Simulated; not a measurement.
**Li₂HfF₆: input and output**

The input, for the program (plane waves, PAW):

```yaml
crystal:
  lattice:
    - [2.468521, 4.275601, 0.0]
    - [-2.468521, 4.275601, 0.0]
    - [0.0, 0.0, 4.609646]
  atoms:
    - { symbol: Hf, position: [0.0, 0.0, 0.0] }
    - { symbol: Li, position: [0.3333, 0.3334, 0.5] }
    - { symbol: Li, position: [0.6667, 0.6666, 0.5] }
    - { symbol: F, position: [0.0, 0.3278, 0.2554] }
    - { symbol: F, position: [0.6722, 0.0, 0.2554] }
    - { symbol: F, position: [0.3278, 0.6722, 0.2554] }
    - { symbol: F, position: [0.6722, 0.3278, 0.7446] }
    - { symbol: F, position: [0.3278, 0.0, 0.7446] }
    - { symbol: F, position: [0.0, 0.6722, 0.7446] }
  symmetry: { tolerance: 0.0003 }
kpoints:
  mp_grid: { grid: [6, 6, 6], shift: [0, 0, 0] }
  band_path:
    path:
      - [0.0, 0.0, 0.0]
      - [0.49999994, 0.50000002, 0.0]
      - [0.33333329, 0.66666675, 0.0]
      - [0.0, 0.0, 0.0]
      - [0.0, 0.0, 0.5]
      - [0.49999994, 0.50000002, 0.5]
      - [0.33333329, 0.66666675, 0.5]
      - [0.0, 0.0, 0.5]
      - [0.49999994, 0.50000002, 0.5]
      - [0.49999994, 0.50000002, 0.0]
      - [0.33333329, 0.66666675, 0.5]
    npoints: 6
magnetization:
  spin_polarized: false
scf:
  occupations: { method: fermi_dirac }
  lower_state_search: "off"
  max_iter: 200
hamiltonian:
  pseudopotentials: { kind: paw }
  xc: pbesol
basis:
  ecutwfc: 420
  fft_grid_basis: typed
output:
  forces: true
  stress: true
  eigenvalues: true
  bader: true
  populations: true
  elf: true
  write_potential: true
  volumetric_format: npy
  dos:
    e_range: [-12, 8]
    de: 0.05
    projected: { site_lists: { F: [F], Hf: [Hf], Li: [Li] } }
checkpoint:
  read: saved_state
```

The saved state is an earlier solution for the same cell, perhaps on another mesh. 

Excerpt of what it printed:

```
Warning: the atoms were moved onto the symmetric positions of the space group found under crystal.symmetry.tolerance 3.0e-4 (fractional; no operation is sought that the atoms, as they stand in a round, miss by more than twice it, and no atom is moved by as much as it), and the run uses the moved positions.
Pseudopotentials: kind: paw
Pseudopotential: Hf, paw, valence charge 26, recommended cutoff 420 eV (normal), Hf.paw
Pseudopotential: Li, paw, valence charge 3, recommended cutoff 420 eV (normal), Li.paw
Pseudopotential: F, paw, valence charge 7, recommended cutoff 420 eV (normal), F.paw
Functional definition: PBEsol
  exchange = pbesol_x
  correlation = pbesol_c
Crystal: 9 atoms, lattice volume = 97.304 Å³
Basis set: ecut = 420 eV, 1917 PW (Γ), exchange–correlation on 72×72×64 points (8 copies of the dense FFT grid, shifted against one another)
Bands: 46, of which v1, the nominal top of the filled ones, is band 37 counted from 1 (36 counted from 0)
Symmetry: 12 space group operations
Space group: P-31m (ITA 162), of the structure as read, at distance tolerance 1.4e-3 Å
k-points: 34 of 216
Initial density: read from a saved state, or passed on in memory by an earlier SCF of this step, an earlier step, the calling program or the single point that the run made first
Functional: x = pbesol(κ = 0.804, μ = 0.1235), c = pbesol(β = 0.046)
SCF iter   1: F=—  Δρ=7.39e-4  dr2=2.67e-4
SCF iter   2: F=—  Δρ=3.19e-4  dr2=3.66e-5
SCF iter   3: F=—  Δρ=1.61e-4  dr2=1.32e-5
SCF iter   4: F=—  Δρ=2.40e-5  dr2=4.15e-7
SCF iter   5: F=—  Δρ=1.91e-5  dr2=1.78e-7
SCF iter   6: F=-20820.8615 eV  Δρ=3.53e-6  dr2=1.08e-8
Free energy (F): -20820.8615 eV
Harris-Foulkes:  -20820.8615 eV  (|F-HF|=1.74e-8)
Internal energy: -20820.8615 eV  (E = F + TS)
E sigma→0 (E₀):  -20820.8615 eV
Fermi energy:    7.0620 eV
--- Per-component energies (eV) ---
  E_band       = -605.9418
  E_kinetic    = 1701.2214
  E_local      = -10715.0408  (includes V_loc(G=0)·N_el)
  E_nonlocal   = -859.5538
  E_hartree    = 4582.8020
  E_xc         = -790.0013
  E_vxc        = -901.0054  (∫ρ·V_xc dr)
  E_paw        = -8008.7241  (= ΣΔE_a)
  E_vpaw       = 1002.8212  (= ΣTr[D̂ρ^β])
  E_aug_tail   = 0.0126  (compensation charges beyond the density's cutoff)
  E_ewald      = -6733.0833
  E_core_change = 1.5057  (= ΣΔE_core)
  E_smearing   =  0.0000  (= −TS)
--- Stress (GPa, compression-positive) ---
        1.8178       0.0000       0.0000
        0.0000       1.8178       0.0000
        0.0000       0.0000       1.6454
  P = ⅓ Tr σ = 1.7603 GPa (17.603 kbar)
--- Bader charges: 9 sites ---
  site symbol  charge [e]  shift [e]
     0     Hf      2.8197     0.0079
     1     Li      0.9109     0.0009
     2     Li      0.9109     0.0009
     3      F     -0.7736     0.0016
     4      F     -0.7736     0.0016
     5      F     -0.7736     0.0016
     6      F     -0.7736     0.0016
     7      F     -0.7736     0.0016
     8      F     -0.7736     0.0016
```

Origin: a database entry at a rescaled volume.

The run behind this (9 atoms in its input) took 74 s on one thread (processor not recorded). The program was a development build.
